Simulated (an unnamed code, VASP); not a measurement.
# Cross-check of Te2Mo between VASP and the unnamed code, part 2 of 2

One calculation is typed for both programs; each brings its own data sets. How far apart do they land? The cell is taken from a series of runs on this material, whose earlier steps may have relaxed, scaled, displaced or heated it; both programs get it as it stands.

VASP 6.6.1 and the unnamed code.

So far. Step 2 (VASP: single point, PBEsol, spin-orbit coupling): The run ends at a pressure of -0.89 GPa, with forces up to 0.044 eV/Å.

## 3. The unnamed code: single point, PBEsol, spin-orbit coupling

Level of this step: the unnamed code beside VASP: Kohn-Sham DFT, plane waves, PBEsol, spin-orbit coupling (unnamed code).

The unnamed code runs on its fully relativistic PAW (standard-fr) files.

The same cell, functional, mesh and smearing now go to the unnamed code, which takes its cutoff from its data sets.

input.yaml reads:

```yaml
crystal:
  lattice:
    - [3.5182, 0.0, 0.0]
    - [-1.7591, 3.0468505756, 0.0]
    - [0.0, 0.0, 13.9736]
  atoms:
    - { symbol: Te, position: [0.6666666667, 0.3333333333, 0.379] }
    - { symbol: Te, position: [0.3333333333, 0.6666666667, 0.879] }
    - { symbol: Te, position: [0.6666666667, 0.3333333333, 0.121] }
    - { symbol: Te, position: [0.3333333333, 0.6666666667, 0.621] }
    - { symbol: Mo, position: [0.6666666667, 0.3333333333, 0.75] }
    - { symbol: Mo, position: [0.3333333333, 0.6666666667, 0.25] }
kpoints:
  mp_grid: { grid: [12, 12, 4] }
  band_path:
    path:
      - [[0.5, 0.0, 0.0], [0.0, 0.0, 0.0], [0.3333333333333, 0.3333333333333, 0.0]]
      - [[0.0, 0.0, 0.0], [0.0, 0.0, 0.5]]
    npoints: 20
scf:
  occupations: { method: fermi_dirac, width: 0.02 }
  n_extra_bands: 20
hamiltonian:
  xc: pbesol
  pseudopotentials: { kind: paw_fr }
output:
  forces: true
  stress: true
  fatbands: true
magnetization:
  noncollinear: true
  spin_orbit: true
```

Launch:

```
> dft run input.yaml --threads 4 --pin off --max-ram 8192MiB --backend cpu --events-out ev --progress --plain --runs-dir out
```

Numbers of over 12 decimals in the logs are rounded to 6 here.

Output:

```text
scf.n_extra_bands = 20 over 92 filled bands (N_el = 92.0): the run solves 112 bands
Engine: dft, aarch64-unknown-linux-gnu
Pseudopotentials: kind: paw_fr
Pseudopotential: Te, paw_fr, valence charge 16, recommended cutoff 420 eV (normal), Te.paw#standard-fr
Pseudopotential: Mo, paw_fr, valence charge 14, recommended cutoff 420 eV (normal), Mo.paw#standard-fr
Functional definition: PBEsol
  exchange = pbesol_x
  correlation = pbesol_c
non-collinear run that drives no moment, with spin-orbit: no starting moment large enough to seed its density (crystal.atoms[].spin), no starting occupations that ask for one, no magnetisation constraint and no magnetic field, so the semilocal B_xc is pinned to zero
Crystal: 6 atoms, lattice volume = 149.789 Å³
Basis set: ecut = 420 eV, 2909 PW (Γ), exchange–correlation on 48×48×192 points (8 copies of the dense FFT grid, shifted against one another)
Bands: 112, of which v1, the nominal top of the filled ones, is band 92 counted from 1 (91 counted from 0)
Symmetry: 24 space group operations + 24 with time reversal
Magnetic group: BNS 194.264 (UNI 1494), of the structure as read, at distance tolerance 5.3e-5 Å
k-points: 57 of 576
Projection manifold: j_resolved (fully-relativistic pseudo-atomic orbitals)
Non-local potential: Te, projectors of the file, l = 0: 2, l = 1: 4, l = 2: 4, l = 3: 4
Non-local potential: Mo, projectors of the file, l = 0: 3, l = 1: 4, l = 2: 4, l = 3: 2
PAW form: soft (Blöchl's): semilocal exchange-correlation on the pseudo side does not see the compensation charge
PAW frozen core: Te, regenerated for the run's functional, and the local potential with it (the file was generated under x = pbe(κ = 0.804, μ = 0.219515), c = pbe(β = 0.066725))
PAW frozen core: Mo, regenerated for the run's functional, and the local potential with it (the file was generated under x = pbe(κ = 0.804, μ = 0.219515), c = pbe(β = 0.066725))
PAW one-centre angular grid: Te, 590 points (default); XC on 64 Gauss nodes
PAW one-centre angular grid: Mo, 590 points (default); XC on 64 Gauss nodes
Initial density: superposition of atomic densities (chi_scale 0.1, normalization cell, long waves kept (reshape's long-wave potential 0.01 eV rms))
Initial wavefunctions: pseudopotential atomic-orbital guess
Functional: x = pbesol(κ = 0.804, μ = 0.123457), c = pbesol(β = 0.046)
SCF iter   1: F=—  HF=-37417.290839 eV  |F-HF|=—  |Δ(HF+E_count)|=         —  Δρ=5.68e-2  dr2=6.98e0  dr2_m=0.00e0 (ungated)  ethr=3.10e-3  |M|=0.00e0 ∫|m|=0.00e0 μB  |m|>n=0.0e0 m-floor=0.0e0 τ_xc=0.0e0  β_m=0.30  ⟨swp⟩=7.4  Hψ=14915  notcnv=0  defer=134
preconditioner: auto → Resta (q_TF=auto, 2.515 Å⁻¹)  ε∞=6.3  [insulator: Δε(μ)=0.718 eV  Ē_g=7.875 eV  σ=0.020 eV  W_gap=1.00  n_scr=52 (ndim 8)  ℏωp=18.2 eV  f_vac=0.007  D(μ)=0.00/eV (n_scr^D=0)  ε∞_Penn≈6.3]
spin=Noncollinear: Resta preconditioning applied to the charge; magnetization (m_x, m_y, m_z) channels mix plain (no charge-response kernel on spin).
SCF iter   2: F=—  HF=-37416.087097 eV  |F-HF|=—  |Δ(HF+E_count)|=    1.20e0  Δρ=2.73e-2  dr2=1.59e0  dr2_m=0.00e0 (ungated)  ethr=3.10e-3  |M|=0.00e0 ∫|m|=0.00e0 μB  |m|>n=0.0e0 m-floor=0.0e0 τ_xc=0.0e0  β_m=0.38  ⟨swp⟩=2.4  Hψ=4407  notcnv=0  defer=726
SCF iter   3: F=—  HF=-37415.755284 eV  |F-HF|=—  |Δ(HF+E_count)|=   3.32e-1  Δρ=1.48e-2  dr2=6.00e-1  dr2_m=0.00e0 (ungated)  ethr=1.73e-3  |M|=0.00e0 ∫|m|=0.00e0 μB  |m|>n=0.0e0 m-floor=0.0e0 τ_xc=0.0e0  β_m=0.69  ⟨swp⟩=2.2  Hψ=3673  notcnv=0  defer=726
SCF iter   4: F=—  HF=-37415.604300 eV  |F-HF|=—  |Δ(HF+E_count)|=   1.51e-1  Δρ=2.91e-3  dr2=1.70e-2  dr2_m=0.00e0 (ungated)  ethr=6.52e-4  |M|=0.00e0 ∫|m|=0.00e0 μB  |m|>n=0.0e0 m-floor=0.0e0 τ_xc=0.0e0  β_m=0.77  ⟨swp⟩=2.3  Hψ=3881  notcnv=0  defer=726
SCF iter   5: F=—  HF=-37415.601130 eV  |F-HF|=—  |Δ(HF+E_count)|=   3.17e-3  Δρ=6.28e-4  dr2=1.02e-3  dr2_m=0.00e0 (ungated)  ethr=1.85e-5  |M|=0.00e0 ∫|m|=0.00e0 μB  |m|>n=0.0e0 m-floor=0.0e0 τ_xc=0.0e0  β_m=0.89  ⟨swp⟩=2.3  Hψ=3975  notcnv=0  defer=724
SCF iter   6: F=—  HF=-37415.601298 eV  |F-HF|=—  |Δ(HF+E_count)|=   1.68e-4  Δρ=1.42e-4  dr2=5.43e-5  dr2_m=0.00e0 (ungated)  ethr=1.11e-6  |M|=0.00e0 ∫|m|=0.00e0 μB  |m|>n=0.0e0 m-floor=0.0e0 τ_xc=0.0e0  β_m=0.94  ⟨swp⟩=2.0  Hψ=3826  notcnv=0  defer=724
SCF iter   7: F=—  HF=-37415.601421 eV  |F-HF|=—  |Δ(HF+E_count)|=   1.23e-4  Δρ=3.83e-5  dr2=3.03e-6  dr2_m=0.00e0 (ungated)  ethr=5.90e-8  |M|=0.00e0 ∫|m|=0.00e0 μB  |m|>n=0.0e0 m-floor=0.0e0 τ_xc=0.0e0  β_m=0.97  ⟨swp⟩=2.0  Hψ=4049  notcnv=0  defer=724
SCF iter   8: F=—  HF=-37415.601424 eV  |F-HF|=—  |Δ(HF+E_count)|=   2.31e-6  Δρ=1.47e-5  dr2=4.51e-7  dr2_m=0.00e0 (ungated)  ethr=3.29e-9  |M|=0.00e0 ∫|m|=0.00e0 μB  |m|>n=0.0e0 m-floor=0.0e0 τ_xc=0.0e0  β_m=0.99  ⟨swp⟩=3.0  Hψ=5110  notcnv=0  defer=724
SCF iter   9: F=-37415.601424 eV  HF=-37415.601424 eV  |F-HF|=3.81e-9  |Δ(HF+E_count)|=   1.41e-7  Δρ=3.40e-6  dr2=1.54e-8  dr2_m=0.00e0 (ungated)  ethr=1.09e-10  |M|=0.00e0 ∫|m|=0.00e0 μB  |m|>n=0.0e0 m-floor=0.0e0 τ_xc=0.0e0  ⟨swp⟩=12.5  Hψ=15773  notcnv=0
SCF 1 converged in 9 iterations: F = -37415.601424 eV  dr2 = 1.54e-8
  greatest PAW one-centre occupation: 0.999 electrons in one spin orbital (limit 2), on the Mo atom at site 5 (counted from 0), in its partial waves of l = 0
NSCF: frozen V_eff on 62 k-points
SCF converged after 9 iterations
Magnetization: |M| = 0.0000 μB,  M = (+0.0000, +0.0000, +0.0000) μB
Absolute magnetization: 0.0000 μB (∫|m|)
  site 0: m = (+0.0000, +0.0000, +0.0000) μB, |m| = 0.0000 μB  (R = 1.12 Å)
  site 1: m = (+0.0000, +0.0000, +0.0000) μB, |m| = 0.0000 μB  (R = 1.12 Å)
  site 2: m = (+0.0000, +0.0000, +0.0000) μB, |m| = 0.0000 μB  (R = 1.12 Å)
  site 3: m = (+0.0000, +0.0000, +0.0000) μB, |m| = 0.0000 μB  (R = 1.12 Å)
  site 4: m = (+0.0000, +0.0000, +0.0000) μB, |m| = 0.0000 μB  (R = 1.12 Å)
  site 5: m = (+0.0000, +0.0000, +0.0000) μB, |m| = 0.0000 μB  (R = 1.12 Å)
Free energy (F): -37415.601424 eV
Harris-Foulkes:  -37415.601424 eV  (|F-HF|=3.81e-9)
Internal energy: -37415.601424 eV  (E = F + TS)
E sigma→0 (E₀):  -37415.601424 eV
Fermi energy:    12.697975 eV
--- Per-component energies (eV) ---
  E_band       = -1152.396815
  E_kinetic    = 1611.388711
  E_local      = -7408.148267  (includes V_loc(G=0)·N_el)
  E_nonlocal   = -937.997996
  E_hartree    = 4136.949842
  E_xc         = -860.865858
  E_vxc        = -876.818032  (∫ρ·V_xc dr)
  E_paw        = -24642.240008  (= ΣΔE_a)
  E_vpaw       = -1814.718332  (= ΣTr[D̂ρ^β])
  E_aug_tail   = -0.000608  (compensation charges beyond the density's cutoff)
  E_ewald      = -9316.621616
  E_core_change = 1.934376  (= ΣΔE_core)
  E_smearing   = -0.000000  (= −TS)
  E_closure    = -0.000000  (closes the sum)
  Σ components = -37415.601424   (vs F -37415.601424, Δ=0.00e0)
--- Forces (eV/Å), atoms counted from 1 ---
  atom   1  Te     0.00000000    -0.00000000    -0.07820080
  atom   2  Te    -0.00000000     0.00000000    -0.07820080
  atom   3  Te     0.00000000    -0.00000000     0.07820080
  atom   4  Te    -0.00000000     0.00000000     0.07820080
  atom   5  Mo     0.00000000    -0.00000000     0.00000000
  atom   6  Mo    -0.00000000     0.00000000     0.00000000
  max |Σ_I F_I| component: 2.78e-17 eV/Å
--- Stress (GPa, compression-positive) ---
       -1.227087      -0.000000       0.000000
       -0.000000      -1.227087       0.000000
        0.000000       0.000000      -0.627878
  P = ⅓ Tr σ = -1.0274 GPa (-10.274 kbar)
--- Band table (eV; the first three rows and the last of 57) ---
  k-point 0: bands = [... 88 lower, 11.9797, 11.9797, 12.3558, 12.3558, 14.8934, 14.8934, 15.0227, 15.0227, ... 16 higher]
  k-point 1: bands = [... 88 lower, 12.1149, 12.1149, 12.3344, 12.3344, 14.9030, 14.9030, 14.9827, 14.9827, ... 16 higher]
  k-point 2: bands = [... 88 lower, 12.2608, 12.2608, 12.2608, 12.2608, 14.9328, 14.9328, 14.9328, 14.9328, ... 16 higher]
  k-point 56: bands = [... 88 lower, 12.0107, 12.0107, 12.2184, 12.2184, 13.2823, 13.2823, 13.3199, 13.3199, ... 16 higher]
```

Elapsed: 2.3 min, on 4 threads of Arm Neoverse V2, shared host; peak memory 2 GiB.

## 4. Comparison

Known differences besides the potentials themselves: spin-orbit coupling enters by fully relativistic files in the unnamed code and inside the spheres in VASP; the data sets hold 92 valence electrons in the unnamed code (on its fully relativistic PAW (standard-fr) files) and 52 in VASP; the cutoff is 420 eV in the unnamed code and 500 eV in VASP; the unnamed code makes its cores anew for this functional, VASP keeps those of its PBE data sets. Total energies have different zeros and are not compared.

The two programs side by side:

```csv
quantity,unnamed code,VASP,difference
pressure (GPa),-1.03,-0.89,-0.14
gap on the k mesh (eV),0.720,0.714,+0.007
```

Forces (eV/Å; atoms numbered as in POSCAR):

```csv
atom,"unnamed code x, y, z","VASP x, y, z"
Te1,"0.000, 0.000, -0.078","0.000, 0.000, -0.044"
Te2,"0.000, 0.000, -0.078","0.000, 0.000, -0.044"
Te3,"0.000, 0.000, 0.078","0.000, 0.000, 0.044"
Te4,"0.000, 0.000, 0.078","0.000, 0.000, 0.044"
Mo5,"0.000, 0.000, 0.000","0.000, 0.000, 0.000"
Mo6,"0.000, 0.000, 0.000","0.000, 0.000, 0.000"
```

The forces differ by 16 meV/Å r.m.s., which is 78.3 % of the r.m.s. force of 0.021 eV/Å (both taken over all components). A gap on the mesh is an upper bound, since the band edges may lie between its points.

## 5. Further runs

Further runs change the set-up of one program: the unnamed code's method, potentials or start, or VASP's data sets, cutoff or form of LDA. The table gives the unnamed code less VASP for each quantity, since a change that brings one quantity closer may part another.

```csv
run,r.m.s. force difference (meV/Å),pressure (GPa),gap on the k mesh (eV)
as above,16,-0.14,0.0067
VASP with the data sets Te_sv_GW and Mo and a cutoff of 600 eV,20,1.00,-0.0075
```

## 6. What came out

- r.m.s. force difference (single point, PBEsol, spin-orbit coupling): 16 meV/Å

The r.m.s. force difference is 16 meV/Å (single point, PBEsol, spin-orbit coupling), beyond the 12 meV/Å picked in this series as the mark of a large difference. The data sets hold unlike numbers of valence electrons (92 in the unnamed code and 52 in VASP), so part of the differences may come from the potentials. Single point, PBEsol, spin-orbit coupling, VASP with the data sets Te_sv_GW and Mo and a cutoff of 600 eV: the difference in pressure goes from -0.14 to 1.00 GPa; the difference in gap on the k mesh goes from 0.0067 to -0.0075 eV. Such differences can come from data sets, numerical settings and the points named under the comparisons, not from the functional's error against experiment.

[Lines on the potential files, build, host, timing and source positions are cut from VASP's logs without a mark.]

[Logs are printed without paths, hosts, clocks, repeated set-up lines and the standing remarks that a program may print on its own settings, such as how far it seeks lower states.]

[Hosts, paths, dates, database ids (printed as entryN), source tags and the programs' standing remarks are cut or masked in the printed files.]

[VASP runs that did not converge can be left out without a line of their own.]
